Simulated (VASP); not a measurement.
# NaHO (P1) in VASP: further runs

The runs below take NaHO through single point, with PBEsol.

Program: VASP 6.6.1. These are calculated values, not measurements. Logs are shortened: lines on timing, memory, paths and dates and some standing lists are left out, and cuts for length are marked.

### Step 1. The structure

The typed cell holds 18 atoms: a = 4.816 Å, b = 6.705 Å, c = 6.705 Å, α = 110.92°, β = 100.20°, γ = 100.20°.

The cell comes from a database or a generator and needn't be the stable form of this composition.

### Step 2. Single point, PBEsol (the relaxed cell repeated 3 times, on the trajectory's mesh)

INCAR

```
SYSTEM = NaHO
PREC = Accurate
ENCUT = 520
EDIFF = 1E-7
ISMEAR = 0
SIGMA = 0.1
LREAL = Auto
LASPH = .TRUE.
NELM = 60
ALGO = Fast
ISIF = 2
LWAVE = .FALSE.
LCHARG = .FALSE.
GGA = PS
ISYM = 0
NBANDS = 57
```

KPOINTS

```
Automatic mesh
0
Gamma
  2 2 2
  0.5 0.5 0.5
```

POSCAR

```
NaHO
1.0
   -3.3685873872      0.0000000000      3.3531446000
   -1.6842936936      5.4512584206     -3.3531446000
   -1.6842936936     -5.4512584206     -3.3531446000
Na H O
6 6 6
Direct
    0.0833333333      0.5773556667      0.2559776667
    0.4166666667      0.2440223333      0.9226443333
    0.7500000000      0.9106890000      0.5893110000
    0.2500000000      0.0893110000      0.4106890000
    0.5833333333      0.7559776667      0.0773556667
    0.9166666667      0.4226443333      0.7440223333
    0.0833333333      0.8747103267      0.9586230067
    0.4166666667      0.5413769933      0.6252896733
    0.7500000000      0.2080436600      0.2919563400
    0.2500000000      0.7919563400      0.7080436600
    0.5833333333      0.4586230067      0.3747103267
    0.9166666667      0.1252896733      0.0413769933
    0.2500000000      0.8804743500      0.6195256500
    0.5833333333      0.5471410167      0.2861923167
    0.9166666667      0.2138076833      0.9528589833
    0.0833333333      0.7861923167      0.0471410167
    0.4166666667      0.4528589833      0.7138076833
    0.7500000000      0.1195256500      0.3804743500
```

Potentials or basis: VASP PAW PBE potentials, release 64 (Na_pv, H, O).

Run with:

```bash
> cat potpaw_PBE.64/Na_pv/POTCAR potpaw_PBE.64/H/POTCAR potpaw_PBE.64/O/POTCAR > POTCAR
> mpirun -np 1 vasp_std > vasp.out
```

OUTCAR:

```text
SYSTEM = NaHO
   PREC = Accurate
   ENCUT = 520
   EDIFF = 1E-7
   ISMEAR = 0
   LREAL = Auto
   LASPH = .TRUE.
   NELM = 60
   ISIF = 2
   GGA = PS
   ISYM = 0

 ion  position               nearest neighbor table
   1  0.083  0.577  0.256-  16 2.28
   2  0.417  0.244  0.923-  17 2.28
   3  0.750  0.911  0.589-  18 2.28
   4  0.250  0.089  0.411-  13 2.28
   5  0.583  0.756  0.077-  14 2.28
   6  0.917  0.423  0.744-  15 2.28
   7  0.083  0.875  0.959-  16 0.97
   8  0.417  0.541  0.625-  17 0.97
   9  0.750  0.208  0.292-  18 0.97
  10  0.250  0.792  0.708-  13 0.97
  11  0.583  0.459  0.375-  14 0.97
  12  0.917  0.125  0.041-  15 0.97
  13  0.250  0.880  0.620-  10 0.97   4 2.28
  14  0.583  0.547  0.286-  11 0.97   5 2.28
  15  0.917  0.214  0.953-  12 0.97   6 2.28
  16  0.083  0.786  0.047-   7 0.97   1 2.28
  17  0.417  0.453  0.714-   8 0.97   2 2.28
  18  0.750  0.120  0.380-   9 0.97   3 2.28

IMPORTANT INFORMATION: All symmetrisations will be switched off!
NOSYMM: (Re-)initialisation of all symmetry stuff for point group C_1.

----------------------------------------------------------------------------------------

                                     Primitive cell

  volume of cell :     184.7218

  direct lattice vectors                    reciprocal lattice vectors
    -3.368587387  0.000000000  3.353144600    -0.197906894  0.000000000  0.099409174
    -1.684293694  5.451258421 -3.353144600    -0.098953447  0.091721940 -0.099409174
    -1.684293694 -5.451258421 -3.353144600    -0.098953447 -0.091721940 -0.099409174

  length of vectors
     4.752994813  6.617903167  6.617903167     0.221470816  0.167591416  0.167591416

  position of ions in fractional coordinates (direct lattice)
     0.083333333  0.577355667  0.255977667
     0.416666667  0.244022333  0.922644333
     0.750000000  0.910689000  0.589311000
     0.250000000  0.089311000  0.410689000
     0.583333333  0.755977667  0.077355667
     0.916666667  0.422644333  0.744022333
[... 10 lines left out ...]
     0.416666667  0.452858983  0.713807683
     0.750000000  0.119525650  0.380474350

  ion indices of the primitive-cell ions
   primitive index   ion index
                 1           1
                 2           2
                 3           3
                 4           4
                 5           5
                 6           6
[... 65 lines left out ...]
   EDIFFG = 0.1E-05   stopping-criterion for IOM
   NSW    =      0    number of steps for IOM
   IBRION =     -1    ionic relax: 0-MD 1-quasi-New 2-CG
   NFREE  =      0    steps in history (QN), initial steepest desc. (CG)
   ISIF   =      2    stress and relaxation
   ISYM   =      0    0-nonsym 1-usesym 2-fastsym
   POTIM  = 0.5000    time-step for ionic-motion
   TEBEG  =    0.0;   TEEND  =   0.0 temperature during run
   PSTRESS=    0.0 pullay stress
   NELECT =      84.0000    total number of electrons
   NUPDOWN=      -1.0000    fix difference up-down
   EMIN   =  10.00;   EMAX   =-10.00  energy-range for DOS
   EFERMI =   0.00;   METHOD = LEGACY
   ISMEAR =     0;   SIGMA  =   0.10  broadening in eV -4-tet -1-fermi 0-gaus
   EFERMI_NEDOS =   21; number of points for ismear=-14 and -15
   IALGO  =     68    algorithm
   IMIX   =      4    mixing-type and parameters
     AMIX     =   0.40;   BMIX     =  1.00
     AMIX_MAG =   1.60;   BMIX_MAG =  1.00
  volume/ion in A,a.u.               =      10.26        69.25
  Fermi-wavevector in a.u.,A,eV,Ry     =   1.258912  2.378998 21.563306  1.584858
  Thomas-Fermi vector in A             =   2.392498
   LORBIT       =      0    0 simple, 1 ext, 2 COOP (PROOUT), +10 PAW based schemes
   GGA     = PS    functional components
   LHFCALC =     F    Hartree Fock is set to
   AEXX    =    0.0000 exact exchange contribution
   IVDW    =     0    specifies the selected vdW correction
   LEPSILON=     F    determine dielectric tensor
   LRPA    =     F    only Hartree local field effects (RPA)
 non-spin polarized calculation
 RMM-DIIS sequential band-by-band and
 Gauss-broadening in eV      SIGMA  =   0.10
  energy-cutoff  :      520.00
  volume of cell :      184.72
 maximum number of plane-waves:      4989
   NGX = 17   NGY = 25   NGZ = 25

 number of electron      83.9999976 magnetization

 Free energy of the ion-electron system (eV)
  ---------------------------------------------------
  ext. energy  EPLUGINS =         0.00000000
  ---------------------------------------------------
  free energy    TOTEN  =       -83.42209934 eV

  energy without entropy =      -83.42209934  energy(sigma->0) =      -83.42209934

 E-fermi :  -0.0170     XC(G=0):  -9.0437

 val. band max:       -0.5297968403   @ k =   0.2500   0.2500   0.2500
 cond. band min:       3.7722516097   @ k =  -0.2500  -0.2500   0.2500
 fundamental gap:      4.3020484500
 Fermi energy:        -0.0170175148

 k-point     1 :       0.2500    0.2500    0.2500
  band No.  band energies     occupation
      1     -21.3188      2.00000
      2     -21.3074      2.00000
      3     -21.3069      2.00000
      4     -21.3059      2.00000
      5     -21.2847      2.00000
      6     -21.2684      2.00000
[... 217 lines left out ...]
     53       9.7987      0.00000
     54       9.8650      0.00000
 [bands above 54 left out]

------------------------ aborting loop because EDIFF is reached ----------------------------------------

  FORCE on cell =-STRESS in cart. coord.  units (eV):
  Direction    XX          YY          ZZ          XY          YZ          ZX
  --------------------------------------------------------------------------------------
  -------------------------------------------------------------------------------------
  Total        1.2960286      4.0970077      0.9366838     -0.0000038      0.0000037      0.0414831
  in kB       11.2410541     35.5352383      8.1242905     -0.0000325      0.0000318      0.3598019
  external PRESSURE =      18.3001943 kB  Pullay stress =       0.0000000 kB

 VOLUME and BASIS-vectors are now :
 -----------------------------------------------------------------------------
  energy-cutoff  :      520.00
  volume of cell :      184.72
      direct lattice vectors                 reciprocal lattice vectors
    -3.368587387  0.000000000  3.353144600    -0.197906894  0.000000000  0.099409174
    -1.684293694  5.451258421 -3.353144600    -0.098953447  0.091721940 -0.099409174
    -1.684293694 -5.451258421 -3.353144600    -0.098953447 -0.091721940 -0.099409174

 POSITION                                       TOTAL-FORCE (eV/Angst)
 -----------------------------------------------------------------------------------
     -1.68429      1.75191     -2.51486        -0.000057     -0.036830     -0.000281
     -3.36859     -3.69934     -2.51486         0.000060     -0.036835      0.000280
     -5.05288      1.75191     -2.51486        -0.000001     -0.036701     -0.000000
     -1.68429     -1.75191     -0.83829        -0.000002      0.036701      0.000000
     -3.36859      3.69934     -0.83829        -0.000060      0.036833     -0.000279
     -5.05288     -1.75191     -0.83829         0.000059      0.036834      0.000280
[... 10 lines left out ...]
     -3.36859     -1.42250     -2.51486        -0.001897     -0.492857      0.006095
     -3.36859     -1.42250      0.83829         0.000000     -0.493328     -0.000000
 -----------------------------------------------------------------------------------
    total drift:                               -0.000003     -0.000003     -0.000005

  FREE ENERGIE OF THE ION-ELECTRON SYSTEM (eV)
  ---------------------------------------------------
  free  energy   TOTEN  =       -83.4220993352 eV

  energy  without entropy=      -83.4220993352  energy(sigma->0) =      -83.42209934
```

OSZICAR:

```text
N       E                     dE             d eps       ncg     rms          rms(c)
DAV:   1     0.107713625606E+04    0.10771E+04   -0.41804E+04   456   0.177E+03
DAV:   2     0.837697439892E+02   -0.99337E+03   -0.93297E+03   488   0.509E+02
DAV:   3    -0.855529351425E+02   -0.16932E+03   -0.16599E+03   507   0.206E+02
[... 12 lines left out ...]
RMM:  16    -0.834220997717E+02    0.34000E-06   -0.15337E-05   640   0.173E-02    0.716E-03
RMM:  17    -0.834220995200E+02    0.25176E-06   -0.14475E-05   542   0.140E-02    0.393E-03
RMM:  18    -0.834220994715E+02    0.48463E-07   -0.11501E-06   567   0.624E-03    0.332E-03
RMM:  19    -0.834220993378E+02    0.13373E-06   -0.39349E-07   496   0.293E-03    0.153E-03
RMM:  20    -0.834220993352E+02    0.25839E-08   -0.16183E-07   447   0.175E-03
   1 F= -.83422099E+02 E0= -.83422099E+02  d E =-.537978E-13
```

stdout:

```text
POSCAR found type information on POSCAR NaH O
 POSCAR found :  3 types and      18 ions
 scaLAPACK will be used
 -----------------------------------------------------------------------------
|                                                                             |
|                                                                             |
|     You enforced a specific xc type in the INCAR file but a different       |
|     I HOPE YOU KNOW WHAT YOU ARE DOING!                                     |
|                                                                             |
 -----------------------------------------------------------------------------

 LDA part: xc-table for (Slater+PW92), standard interpolation
 POSCAR, INCAR and KPOINTS ok, starting setup
 FFT: planning ... GRIDC
 FFT: planning ... GRID_SOFT
 FFT: planning ... GRID
 WAVECAR not read
 entering main loop
```

Wall time 3.2 min (1 thread of Intel Xeon Platinum 8375C at 2.90GHz (Ice Lake), shared host); peak memory 0.28 GiB.

What came out:

```yaml
Free_energy: -83.4221 eV
Pressure: 1.8 GPa
Largest_force: 0.595 eV/Å
Band_gap_on_the_k_mesh: 4.30 eV
```

Forces on the atoms (eV/Å):
```
Na   0.000 -0.037  0.000
Na   0.000 -0.037  0.000
Na   0.000 -0.037  0.000
Na   0.000  0.037  0.000
Na   0.000  0.037  0.000
Na   0.000  0.037  0.000
H    0.000  0.595  0.000
H    0.000  0.595  0.000
H    0.000  0.595  0.000
H    0.000 -0.595  0.000
H    0.000 -0.595  0.000
H    0.000 -0.595  0.000
O    0.000  0.493  0.000
O    0.002  0.493 -0.006
O   -0.002  0.493  0.006
O    0.002 -0.493 -0.006
O   -0.002 -0.493  0.006
O    0.000 -0.493  0.000
```

Stress tensor (GPa, compression positive):
```
1.12 0.00 0.04
0.00 3.55 0.00
0.04 0.00 0.81
```

Caveat: the k mesh is coarse (spacing up to 0.70 Å⁻¹), so the values aren't converged; the PAW data sets were made with another functional, which shifts forces and pressure a little.

### Step 3. Single point, PBEsol

INCAR

```
SYSTEM = NaHO
PREC     = Accurate       ! precision mode
ENCUT    = 520            ! plane-wave cutoff, eV
EDIFF    = 1E-6           ! SCF threshold, eV
ISMEAR   = -1             ! smearing method
SIGMA    = 0.1034         ! smearing width, eV
LREAL    = Auto         
LASPH    = .TRUE.         ! aspherical terms in the spheres
NELM     = 80             ! most SCF steps
ALGO     = Normal         ! electronic algorithm
ISIF     = 2              ! what is computed and relaxed
LWAVE    = .FALSE.        ! write WAVECAR
LCHARG   = .FALSE.        ! write CHGCAR
GGA      = PS             ! functional
NBANDS   = 57             ! bands
```

KPOINTS

```
regular mesh
0
G
  6 4 4
  0 0 0
```

POSCAR

```
NaHO
1.0
   -3.4129159889      0.0000000000      3.3972699839
   -1.7064579945      5.5229937315     -3.3972699839
   -1.7064579945     -5.5229937315     -3.3972699839
Na H O
6 6 6
Direct
    0.0815561406      0.5882248833      0.2778502776
    0.4146128390      0.2454637962      0.9028206028
    0.7420002530      0.8898547592      0.5680556469
    0.1974288110      0.0843279636      0.4036989654
    0.6137072358      0.7664873767      0.0925328984
    0.8805753675      0.4254061165      0.7472774452
    0.9662586310      0.7837666182      0.9436035180
    0.3370816024      0.5588606968      0.6567398546
    0.6374322222      0.1608949553      0.2890599068
    0.2158635457      0.8555976709      0.7393906660
    0.5991613655      0.5293253767      0.4245459541
    0.9165379978      0.1492720776      0.0488315734
    0.3122716973      0.8767750451      0.6294621581
    0.5872651747      0.5514750587      0.2831129007
    0.9038563177      0.1842874139      0.9304415964
    0.0762967779      0.7891931435      0.0717869660
    0.4533469784      0.4776179871      0.7213905209
    0.7883652481      0.1186128408      0.3685253708
```

Potentials or basis: VASP PAW PBE potentials, release 64 (Na_pv, H, O).

Run with:

```bash
> cat potpaw_PBE.64/Na_pv/POTCAR potpaw_PBE.64/H/POTCAR potpaw_PBE.64/O/POTCAR > POTCAR
> mpirun -np 1 vasp_std > vasp.out
```

It took 20 min on 1 thread of Intel Xeon Platinum 8375C at 2.90GHz (Ice Lake), shared host; peak memory 0.5 GiB.

Results (log left out):

```
Free energy            : -82.0372 eV
Pressure               : 3.1 GPa
Largest force          : 5.310 eV/Å
Band gap on the k mesh : 2.82 eV, indirect (least direct gap 2.84 eV)
```

Forces on the atoms (eV/Å):
```
Na   0.128 -0.232  0.539
Na  -0.171 -0.407 -0.282
Na  -0.510  0.084 -0.564
Na  -1.136 -0.060  0.773
Na   0.813  0.122 -0.438
Na  -0.278 -0.466  0.804
H    2.165  3.238  0.180
H   -0.624 -0.363  0.362
H   -0.091  0.432 -0.170
H   -0.255 -0.164 -0.044
H    0.705  0.687  0.529
H   -0.967 -4.608 -1.297
O    1.099  0.175 -0.441
O   -0.269 -1.068 -0.272
O    0.743  5.064  1.416
O   -2.687 -2.829  0.399
O    0.756  0.596 -0.433
O    0.579 -0.203 -1.060
```

Stress tensor (GPa, compression positive):
```
 2.52  1.61 -1.42
 1.61  4.54  0.53
-1.42  0.53  2.29
```

Levels at points of the mesh, in eV from the valence-band top:
```csv
k point,band 40,band 41,band 42,band 43,band 44,band 45
"(0.00, 0.00, 0.00)",-0.48,-0.09,-0.03,2.82,6.05,6.71
"(0.50, 0.00, 0.00)",-0.42,-0.22,-0.01,4.91,5.37,6.18
"(0.00, 0.50, 0.00)",-0.55,-0.39,-0.12,4.13,4.62,7.36
"(0.00, 0.00, 0.50)",-0.41,-0.27,-0.16,4.09,4.63,7.08
"(0.50, 0.50, 0.00)",-0.46,-0.16,-0.13,4.93,5.77,6.12
"(0.50, 0.00, 0.50)",-0.45,-0.16,-0.10,5.02,5.72,6.09
"(0.00, 0.50, 0.50)",-0.46,-0.25,0.00,4.02,5.74,6.00
"(0.50, 0.50, 0.50)",-0.51,-0.31,-0.02,5.12,5.78,6.52
```

Caveat: the PAW data sets were made with another functional, which shifts forces and pressure a little. A k mesh can miss the band edges.

### Step 4. Single point, PBEsol

INCAR

```
SYSTEM = NaHO
PREC = Accurate
ENCUT = 520
EDIFF = 1E-6
ISMEAR = -1
SIGMA = 0.1034
LREAL = Auto
LASPH = .TRUE.
NELM = 80
ALGO = Fast
ISIF = 2
LWAVE = .FALSE.
LCHARG = .FALSE.
GGA = PS
NBANDS = 57
```

KPOINTS

```
Automatic mesh
0
Gamma
  2 2 2
  0.5 0.5 0.5
```

POSCAR

```
NaHO
1.0
   -3.4129159889      0.0000000000      3.3972699839
   -1.7064579945      5.5229937315     -3.3972699839
   -1.7064579945     -5.5229937315     -3.3972699839
Na H O
6 6 6
Direct
    0.0826299267      0.5816669134      0.2637139905
    0.4160721243      0.2445762238      0.9155442133
    0.7473244007      0.9030695962      0.5816833904
    0.2312237009      0.0873436891      0.4082799577
    0.5944784255      0.7595886837      0.0827631826
    0.9040801592      0.4242044456      0.7451260483
    0.0356434571      0.8319576455      0.9341355634
    0.3777601975      0.5450444554      0.6270108711
    0.6993928044      0.1898970946      0.2784684427
    0.2197126125      0.8029631528      0.7162464149
    0.6011303838      0.4906231586      0.4024990318
    0.9145477821      0.1313134003      0.0458420015
    0.2732322529      0.8801268385      0.6235042405
    0.5842053751      0.5488120192      0.2847479860
    0.9120429637      0.2035558414      0.9456057511
    0.0803815536      0.7875129713      0.0564840771
    0.4298493637      0.4612273359      0.7170367879
    0.7646151826      0.1186360023      0.3765081037
```

Run with:

```bash
> cat potpaw_PBE.64/Na_pv/POTCAR potpaw_PBE.64/H/POTCAR potpaw_PBE.64/O/POTCAR > POTCAR
> mpirun -np 1 vasp_std > vasp.out
```

Wall time 2.2 min (1 thread of Intel Xeon Platinum 8375C at 2.90GHz (Ice Lake), shared host); peak memory 0.29 GiB.

It converged, with:

```
Free energy            : -83.2454 eV
Pressure               : -0.6 GPa
Largest force          : 1.143 eV/Å
Band gap on the k mesh : 4.07 eV
```

Forces in eV/Å, atoms in the order of the input:
```
Na   0.115 -0.064  0.280
Na  -0.011 -0.189 -0.114
Na  -0.109  0.062 -0.249
Na  -0.268  0.117  0.154
Na   0.247  0.092 -0.111
Na  -0.045 -0.228  0.236
H   -0.154  0.305 -0.233
H   -0.226 -0.542  0.050
H   -0.187 -0.172 -0.032
H   -0.264  0.127  0.086
H    0.290  0.691  0.144
H   -0.106 -0.950 -0.058
O    0.484 -0.079 -0.113
O   -0.175 -0.818 -0.039
O    0.008  1.139  0.098
O   -0.068 -0.230  0.288
O    0.278  0.598 -0.068
O    0.189  0.139 -0.318
```

Stress tensor (GPa, compression positive):
```
-0.59 -0.23 -0.20
-0.23 -0.64 -0.06
-0.20 -0.06 -0.51
```

Levels at points of the mesh, in eV from the valence-band top:
| k point | band 40 | band 41 | band 42 | band 43 | band 44 | band 45 |
| --- | --- | --- | --- | --- | --- | --- |
| (0.25, 0.25, 0.25) | -0.25 | -0.06 | 0.00 | 4.72 | 5.14 | 6.67 |

Caveat: the k mesh is coarse (spacing up to 0.69 Å⁻¹), so the values aren't converged; the PAW data sets were made with another functional, which shifts forces and pressure a little.

### Step 5. Overview

| cell | k mesh | smearing | mesh quality | gap on the mesh (eV) | pressure (GPa) | largest force (eV/Å) |
| --- | --- | --- | --- | --- | --- | --- |
| the relaxed cell repeated 3 times, on the trajectory's mesh | 2 × 2 × 2, shifted | gaussian 0.1 eV | coarse | 4.30 | 1.8 | 0.59 |
| as given | 6 × 4 × 4 | fermi-dirac 0.1034 eV | not flagged | 2.82 | 3.1 | 5.31 |
| as given | 2 × 2 × 2, shifted | fermi-dirac 0.1034 eV | coarse | 4.07 | -0.6 | 1.14 |

Alike in all rows: task single point; level PBEsol; potentials or basis VASP PAW PBE potentials, release 64 (Na_pv, H, O); no spin polarisation; cutoff (eV) 520.

Caveats: some runs use coarse meshes; the PAW data sets were made with another functional, which shifts forces and pressure a little.

Total energies depend on the potentials used, so only differences within one code and one set of settings carry meaning.
